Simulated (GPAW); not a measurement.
AgPd:

```
CELL_PARAMETERS angstrom
2.81408 0.00000 0.00000
-1.40704 2.43707 0.00000
0.00000 0.00000 4.67899
ATOMIC_POSITIONS crystal
Ag 0.00000 0.00000 0.50000
Pd 0.66667 0.33333 0.00000
```

The cell comes from a database or a generator and needn't be the stable form of this composition.

Program: GPAW 26.7.0. Alike in all runs: task single point; no spin polarisation; cell as given; k mesh 11 × 11 × 6; cutoff (eV) 600; smearing fermi-dirac 0.05 eV.

Order these runs on this cell by their pressure, lowest first.
A. level LDA; potentials or basis the program's PAW data sets (release 1.2.1) made for this functional, pw
B. level AM05; potentials or basis PAW data sets generated in the run's folder for this functional, pw
C. level revPBE; potentials or basis the program's PAW data sets (release 1.2.1) made for this functional, pw

A (-9.9 GPa), B (-5.0 GPa), C (6.5 GPa).

Runs at the PBE level aren't shown here.

Wall times with 2 atoms in the input: LDA single point, 39 s; revPBE single point, 40 s; AM05 single point, 47 s. They ran on one thread of Arm Neoverse V1. This isn't a like-for-like benchmark. The hosts were shared, so the times are rough.
